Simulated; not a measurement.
Si across functionals

```yaml
crystal:
  lattice:
    - [0.00000, 2.72185, 2.72185]
    - [2.72185, 0.00000, 2.72185]
    - [2.72185, 2.72185, 0.00000]
  atoms:
    - { symbol: Si, position: [0.75000, 0.75000, 0.75000] }
    - { symbol: Si, position: [0.50000, 0.50000, 0.50000] }
```

Atom numbers follow the list: Si1, Si2.

Structure from Materials Project entry mp-149 (possibly hypothetical), not relaxed further.

One fixed cell is solved with several functionals by LAPW (all electrons), scalar-relativistically. A positive pressure means that the functional wants a larger cell.

Settings: a Γ-centred 10×10×10 k mesh, Fermi–Dirac smearing of 0.02 eV, basis error target 0.5 meV/atom, no spin polarisation.

```tsv
setting	P (GPa)	gap over the k mesh and a high-symmetry path (eV)	lowest level at Γ above −25 eV, from the valence-band top or, without a gap, the Fermi level (eV)
r²SCAN	0.03	0.78	-12.49
LDA	-2.17	0.49	-11.92
PBEsol	-0.57	0.49	-11.94
PBE	1.30	0.59	-11.91
```

Cost: 4 timed runs behind this (inputs of 2 atoms) took 5.9 to 8.1 s of wall time each, on one thread (processor not recorded). The program was a development build.
